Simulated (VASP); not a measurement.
# HgS (P3_221) in VASP: notebook, part 3 of 3

VASP 6.6.1.

## Step 5: Relaxation of cell and atoms, rev-vdW-DF2

This run uses another cell than the first one, of 23.55 Å³/atom, 0.989 times its volume.

The input, INCAR:

```
SYSTEM = HgS
PREC = Accurate
ENCUT = 600
EDIFF = 1E-6
ISMEAR = 0
SIGMA = 0.03
LREAL = .False.
LASPH = .True.
NELM = 80
ALGO = Normal
ISIF = 3
LWAVE = .False.
LCHARG = .False.
GGA = MK
LUSE_VDW = .True.
AGGAC = 0.0
PARAM1 = 0.1234
PARAM2 = 0.711357
ZAB_VDW = -1.8867
IBRION = 2
NSW = 90
EDIFFG = -0.01
KPAR = 2
```

The input, KPOINTS:

```
regular mesh
0
Gamma
  9 9 3
  0 0 0
```

The input, POSCAR:

```
HgS
1.0
    4.1450000000      0.0000000000      0.0000000000
   -2.0725000000      3.5896752987      0.0000000000
    0.0000000000      0.0000000000      9.4960000000
Hg S
3 3
Direct
    0.7198000000      0.0000000000      0.6666666667
    0.0000000000      0.7198000000      0.3333333333
    0.2802000000      0.2802000000      0.0000000000
    0.4889000000      0.0000000000      0.1666666667
    0.0000000000      0.4889000000      0.8333333333
    0.5111000000      0.5111000000      0.5000000000
```

Potentials or basis: VASP PAW PBE potentials, release 64 (Hg, S).

Launch:

```sh
$ cat potpaw_PBE.64/Hg/POTCAR potpaw_PBE.64/S/POTCAR > POTCAR
$ mpirun -np 2 vasp_std > vasp.out
```

OUTCAR:

```text
SYSTEM = HgS
   PREC = Accurate
   ENCUT = 600
   EDIFF = 1E-6
   ISMEAR = 0
   LREAL = .False.
   LASPH = .True.
   NELM = 80
   ISIF = 3
   GGA = MK
   IBRION = 2
   NSW = 90
   EDIFFG = -0.01

 ion  position               nearest neighbor table
   1  0.720  0.000  0.667-   5 2.37   6 2.37   5 3.09   6 3.09   5 3.29   6 3.29   3 3.75   2 3.75

   2  0.000  0.720  0.333-   4 2.37   6 2.37   4 3.09   6 3.09   4 3.29   6 3.29   3 3.75   1 3.75

   3  0.280  0.280  0.000-   5 2.37   4 2.37   5 3.09   4 3.09   4 3.29   5 3.29   1 3.75   2 3.75

   4  0.489  0.000  0.167-   2 2.37   3 2.37   2 3.09   3 3.09   2 3.29   3 3.29
   5  0.000  0.489  0.833-   1 2.37   3 2.37   1 3.09   3 3.09   1 3.29   3 3.29
   6  0.511  0.511  0.500-   2 2.37   1 2.37   2 3.09   1 3.09   1 3.29   2 3.29

  LATTYP: Found a hexagonal cell.
 ALAT       =     4.1450000000
 C/A-ratio  =     2.2909529554

  Lattice vectors:

 A1 = (   4.1450000000,   0.0000000000,   0.0000000000)
 A2 = (  -2.0725000000,   3.5896752987,   0.0000000000)
 A3 = (   0.0000000000,   0.0000000000,   9.4960000000)

Analysis of symmetry for initial positions (statically):
=====================================================================
 Subroutine PRICEL returns:
 Original cell was already a primitive cell.

 Routine SETGRP: Setting up the symmetry group for a
 hexagonal supercell.

 Subroutine GETGRP returns: Found  6 space group operations
 (whereof  2 operations were pure point group operations)
 out of a pool of 24 trial point group operations.

The static configuration has the point symmetry C_2 .
 The point group associated with its full space group is D_3 .

Analysis of symmetry for dynamics (positions and initial velocities):
=====================================================================
 Subroutine PRICEL returns:
 Original cell was already a primitive cell.

[... 148 lines left out ...]
   LRPA    =     F    only Hartree local field effects (RPA)
 conjugate gradient relaxation of ions
 non-spin polarized calculation
 Gauss-broadening in eV      SIGMA  =   0.03
  energy-cutoff  :      600.00
  volume of cell :      141.29
 maximum number of plane-waves:      4735
 NGX is ok and might be reduce to    36
   NGX = 17   NGY = 17   NGZ = 37

--------------------------------------- Ionic step        1  -------------------------------------------

 number of electron      54.0000002 magnetization

 Free energy of the ion-electron system (eV)
  ---------------------------------------------------
  ext. energy  EPLUGINS =         0.00000000
  ---------------------------------------------------
  free energy    TOTEN  =        -2.59277968 eV

  energy without entropy =       -2.59277968  energy(sigma->0) =       -2.59277968

------------------------ aborting loop because EDIFF is reached ----------------------------------------

  FORCE on cell =-STRESS in cart. coord.  units (eV):
  Direction    XX          YY          ZZ          XY          YZ          ZX
  --------------------------------------------------------------------------------------
  -------------------------------------------------------------------------------------
  Total        2.5301051      2.5301051      3.2671050     -0.0000000     -0.0000000      0.0000000
  in kB       28.6898799     28.6898799     37.0470194     -0.0000000     -0.0000000      0.0000000
  external PRESSURE =      31.4755931 kB  Pullay stress =       0.0000000 kB
[... 109 lines left out ...]
  energy  without entropy=       -2.6623397622  energy(sigma->0) =       -2.66233976

Total vdW correction in eV:      8.3460341

[... ionic steps 4 to 13 ...]

--------------------------------------- Ionic step       14  -------------------------------------------

 number of electron      53.9999999 magnetization

------------------------ aborting loop because EDIFF is reached ----------------------------------------
[... 79 lines left out ...]
--------------------------------------- Ionic step       16  -------------------------------------------

 number of electron      53.9999999 magnetization

 Free energy of the ion-electron system (eV)
  ---------------------------------------------------
  ext. energy  EPLUGINS =         0.00000000
  ---------------------------------------------------
  free energy    TOTEN  =        -2.66667597 eV

  energy without entropy =       -2.66667597  energy(sigma->0) =       -2.66667597

 E-fermi :   2.1282     XC(G=0):  -9.7918

 val. band max:        1.9713499878   @ k =   0.0000   0.1111   0.3333
 cond. band min:       3.1246291160   @ k =   0.0000   0.0000   0.0000
 fundamental gap:      1.1532791282
 Fermi energy:         2.1281569155

 k-point     1 :       0.0000    0.0000    0.0000
  band No.  band energies     occupation
      1     -11.0610      2.00000
      2     -10.1734      2.00000
      3     -10.1734      2.00000
      4      -5.0609      2.00000
      5      -5.0609      2.00000
      6      -4.6816      2.00000
[... 829 lines left out ...]
     31       6.3245      0.00000
     32       7.2709      0.00000

 [... further k-points ...]
[... 5 lines left out ...]
  --------------------------------------------------------------------------------------
  -------------------------------------------------------------------------------------
  Total        0.0210554      0.0210554     -0.0175786      0.0000000      0.0000000     -0.0000000
  in kB        0.2327063      0.2327063     -0.1942802      0.0000000      0.0000000     -0.0000000
  external PRESSURE =       0.0903775 kB  Pullay stress =       0.0000000 kB
[... 25 lines left out ...]
  energy  without entropy=       -2.6666759697  energy(sigma->0) =       -2.66667597

Total vdW correction in eV:      8.2821277

 reached required accuracy - stopping structural energy minimisation
```

Wall time 20 min (2 MPI ranks of AMD EPYC 9R45 (Zen 5), shared host); peak memory 0.88 GiB.

What came out:

```yaml
Free_energy: -2.6667 eV
Relaxed_volume: 24.16 Å³/atom
Relaxed_cell: a = 4.185 Å, b = 4.185 Å, c = 9.559 Å, α = 90.00°, β = 90.00°, γ = 120.00°
Space_group_after_relaxing_to_0.05_Å: P3_221 (No. 154)
Energy_gained_by_relaxing: 12.3 meV/atom
Ionic_steps: 16
Pressure_after_relaxing: 0.0 GPa
Band_gap_on_the_k_mesh: 1.15 eV, indirect (least direct gap 1.18 eV)
```

The path:
| step | energy change (eV) | largest force (eV/Å) | pressure (GPa) | volume (Å³) |
| --- | --- | --- | --- | --- |
| 1 | 0.0000 | 0.5449 | 3.15 | 141.29 |
| 2 | -0.0446 | 0.1796 | -1.77 | 150.96 |
| 3 | -0.0696 | 0.0708 | -0.10 | 147.20 |
| 4 | -0.0695 | 0.0799 | -0.03 | 147.08 |
| 5 | -0.0705 | 0.0672 | -0.02 | 146.89 |
| 6 | -0.0722 | 0.0297 | 0.03 | 146.33 |
| 7 | -0.0724 | 0.0258 | 0.04 | 146.10 |
| 8 | -0.0726 | 0.0241 | -0.10 | 146.30 |
| 9 | -0.0726 | 0.0245 | -0.10 | 146.29 |
| 10 | -0.0727 | 0.0236 | -0.10 | 146.25 |
| 11 | -0.0729 | 0.0206 | -0.08 | 146.11 |
| 12 | -0.0734 | 0.0149 | -0.08 | 145.82 |
| 13 | -0.0738 | 0.0077 | -0.06 | 145.26 |
| 14 | -0.0739 | 0.0084 | -0.05 | 145.09 |
| 15 | -0.0738 | 0.0184 | 0.15 | 144.74 |
| 16 | -0.0739 | 0.0013 | 0.01 | 144.97 |

Final structure:
```cif
data_structure
_symmetry_space_group_name_H-M 'P 1'
_symmetry_Int_Tables_number 1
_cell_length_a 4.1848
_cell_length_b 4.1848
_cell_length_c 9.5585
_cell_angle_alpha 90.000
_cell_angle_beta 90.000
_cell_angle_gamma 120.000
_cell_volume 144.97
loop_
_atom_site_label
_atom_site_type_symbol
_atom_site_fract_x
_atom_site_fract_y
_atom_site_fract_z
_atom_site_occupancy
Hg1 Hg 0.71281 0.00000 0.66667 1
Hg2 Hg 0.00000 0.71281 0.33333 1
Hg3 Hg 0.28719 0.28719 0.00000 1
S1 S 0.50097 0.00000 0.16667 1
S2 S 0.00000 0.50097 0.83333 1
S3 S 0.49903 0.49903 0.50000 1
```

Levels at points of the mesh, in eV from the valence-band top:
```csv
k point,band 24,band 25,band 26,band 27,band 28,band 29,band 30,band 31
"(0.00, 0.00, 0.00)",-1.34,-0.32,-0.03,-0.03,1.15,3.14,3.14,4.78
```

Caveat: the PAW data sets were made with another functional, which shifts forces and pressure a little; spin-orbit coupling is left out, which moves the levels of the heavy elements; an odd mesh through Γ misses points on the zone boundary, where band edges often lie.

## Step 6: Overview

```csv
level,potentials or basis,gap on the mesh (eV),pressure (GPa),relaxed volume (Å³/atom)
PBE+D3(BJ),"VASP PAW PBE potentials, release 64 (Hg, S)",1.22,0.0,23.82
LDA,"VASP PAW LDA potentials, release 64 (Hg, S)",0.89,0.0,21.88
rev-vdW-DF2,"VASP PAW PBE potentials, release 64 (Hg, S)",1.15,0.0,24.16
```

Alike in all rows: task relaxation of cell and atoms; no spin polarisation; cell relaxed; k mesh 9 × 9 × 3; cutoff (eV) 600; smearing gaussian 0.03 eV.

Caveats: spin-orbit coupling is left out, which moves the levels of the heavy elements; an odd mesh through Γ misses points on the zone boundary, where band edges often lie; the PAW data sets were made with another functional, which shifts forces and pressure a little (some runs).

Total energies depend on the potentials used, so only differences within one code and one set of settings carry meaning.
